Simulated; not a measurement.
Crystal: In2Au.

```
Au In
1.0
     0.00000    3.25100    3.25100
     3.25100    0.00000    3.25100
     3.25100    3.25100    0.00000
Au In
1 2
Direct
  0.00000 0.00000 0.00000
  0.75000 0.75000 0.75000
  0.25000 0.25000 0.25000
```

Base run:

* Program: an electronic-structure code
* Functional: r2SCAN
* Potentials or basis: built-in PAW
* Cutoff: 500 eV (not typed: the program's choice for these potentials)
* k mesh: 7 × 7 × 7
* Occupations: fermi-dirac, width 0.05 eV
* Spin: no spin polarisation

Its results: band gap on the k mesh none (metal or under the smearing width); pressure 2.5 GPa.

**Question.** The run is repeated on the same cell with these changes: functional from r2SCAN to revPBE; cutoff from 500 eV (not typed: the program's choice for these potentials) to 420 eV (not typed: the program's choice for these potentials). What comes out?

**Answer.** Band gap on the k mesh none (metal or under the smearing width); pressure 7.7 GPa.

Caveats: spin-orbit coupling is left out, which moves the levels of the heavy elements; the PAW data sets come from PBE, with cores solved anew for the run's functional, which leaves a small shift of forces and pressure.

Wall-clock times with 3 atoms in the input: revPBE band structure, 6.1 s; r2SCAN band structure, 8.1 s. They ran on 2 threads of Arm Neoverse V2. Each time covers all that its run computed. The hosts were shared, so the times are rough. The program was a development build.
